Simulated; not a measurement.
## Step by step: Ga, relaxation of cell and atoms

Method: DFT, r2SCAN, all-electron LAPW, scalar-relativistic.

Command: `dft run input.yaml --threads 1 --pin off --max-ram 2048MiB --backend cpu --events-out ev --progress --plain --runs-dir out` The run took 7.8 min on 1 thread of AMD EPYC 7R43 64-Core Processor (Zen 3) (shared host), peak memory 1.1 GiB.

```yaml
crystal:
  lattice:
    - [1.383, -4.0265, 0.0]
    - [1.383, 4.0265, 0.0]
    - [-0.1174474948, 0.0, 3.3299294416]
  atoms:
    - { symbol: Ga, position: [0.869, 0.131, 0.25] }
    - { symbol: Ga, position: [0.131, 0.869, 0.75] }
kpoints:
  mp_grid: { grid: [13, 13, 10] }
scf:
  occupations: { method: fermi_dirac, width: 0.05 }
hamiltonian:
  xc: r2scan
  pseudopotentials: { kind: all_electron, lapw: { basis_error: 0.001 } }
output:
  forces: true
  stress: true
relax:
  f_tol: 0.005
  max_steps: 80
  cell: {}
```

The geometry is COD entry 9011089, unchecked; take it as a test cell.

Each frame lists the cell vectors (Å), then Cartesian positions (Å) and forces (eV/Å). Free energies count from the first step, -105817.5527 eV.

The walk took 7 evaluations in all; steps that aren't listed are left out.

Step 1: E = 0.0 meV, P = -1.30 GPa

```
cell 1.3830 -4.0265 0.0000 1.3830 4.0265 0.0000 -0.1174 0.0000 3.3299
Ga    1.3536   -2.9716    0.8325     0.000   0.200   0.000
Ga    1.2949    2.9716    2.4974     0.000  -0.200   0.000
```

Step 2: E = -8.4 meV, P = 0.46 GPa

```
cell 1.3738 -3.9708 0.0086 1.3738 3.9708 0.0086 -0.0961 0.0000 3.3019
Ga    1.3498   -2.9027    0.8340     0.000  -0.043   0.000
Ga    1.3017    2.9027    2.4850     0.000   0.043   0.000
```

Step 3: E = -9.1 meV, P = 0.01 GPa

```
cell 1.3776 -3.9735 0.0103 1.3776 3.9735 0.0103 -0.0922 0.0000 3.3144
Ga    1.3545   -2.9084    0.8389     0.000   0.000   0.000
Ga    1.3084    2.9084    2.4961     0.000   0.000   0.000
```

Step 4: E = -9.2 meV, P = -0.02 GPa

```
cell 1.3788 -3.9690 0.0136 1.3788 3.9690 0.0136 -0.0844 0.0000 3.3172
Ga    1.3577   -2.9041    0.8429     0.000  -0.003   0.000
Ga    1.3155    2.9041    2.5015     0.000   0.003   0.000
```

Step 5: E = -9.4 meV, P = 0.00 GPa

```
cell 1.3799 -3.9620 0.0201 1.3799 3.9620 0.0201 -0.0688 0.0000 3.3190
Ga    1.3627   -2.8986    0.8498     0.000   0.001   0.000
Ga    1.3283    2.8986    2.5094     0.000  -0.001   0.000
```

(1) How does the relaxation end?

Answers

(1) It converges, with a = 4.198 Å, b = 4.198 Å, c = 3.318 Å, α = 90.05°, β = 90.05°, γ = 141.64° for the cell as listed; within 0.05 Å it has space group Cmcm; smaller departures are within what the tolerances leave open. The last solve (on a basis chosen afresh for the final cell, so its energy is not quite comparable) gives E = -9.4 meV, P = 0.00 GPa:
```
cell 1.3792 -3.9651 0.0225 1.3792 3.9651 0.0225 -0.0629 0.0000 3.3179
Ga    1.3635   -2.9010    0.8520     0.000   0.001   0.000
Ga    1.3320    2.9010    2.5109     0.000  -0.001   0.000
```
